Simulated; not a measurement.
**TePdSe under changes of volume**

One of the cells (22.392 Å³/atom); the others are scaled copies at fixed shape and fractional positions:

```
Te Pd Se
1.0
     3.92744    0.00000    0.00000
    -1.96372    3.40126    0.00000
     0.00000    0.00000    5.02889
Te Pd Se
1 1 1
Direct
  0.00000 0.00000 0.73055
  0.33333 0.66667 0.00891
  0.66667 0.33333 0.26054
```

The cell comes from a database or a generator and needn't be the stable form of this composition.

```yaml
Program: an electronic-structure code
Functional: PBE
Potentials_or_basis: built-in PAW
Cutoff: "420 eV (not typed: the program's choice for these potentials)"
k_mesh: 8 × 8 × 5
Occupations: fermi-dirac, width 0.05 eV
Spin: no spin polarisation
```

```tsv
volume (Å³/atom)	energy over the lowest point (meV/atom)	pressure (GPa)	largest force (eV/Å)
21.049	?	?	?
21.497	22.42	5.9	0.551
21.945	9.07	3.6	0.359
22.392	1.83	1.6	0.185
22.840	0.00	-0.2	0.075
23.288	2.99	-1.9	0.157
23.736	10.26	-3.3	0.257
```

What does the run at 21.049 Å³/atom give?

Energy over the lowest point 42.62 meV/atom; pressure 8.5 GPa; largest force 0.761 eV/Å.

Worked out: A Birch-Murnaghan fit of order 3 (a polynomial in V^(-2/3)) to the other rows has its minimum at 22.78 Å³/atom with B0 = V·E''(V) = 89 GPa and B' = 5.0 at fixed shape and positions, which overstates the stiffness. It gives 42.65 meV/atom at 21.049 Å³/atom, against the run's 42.62, and -dE/dV = 8.6 GPa, against 8.5.

Energies are extrapolated to zero smearing.

Timing: 7 timed runs behind this (PBE single point; inputs of 3 atoms) took 4 to 6.1 s of wall time each (median 5.2 s), on one thread of Intel Xeon at 2.3 GHz. Launch command: `dft run input.yaml --threads 1 --pin off --max-ram 3584MiB --backend cpu --events-out ev --progress --plain --runs-dir out`. The hosts were shared, so the times are rough. The program was a development build.
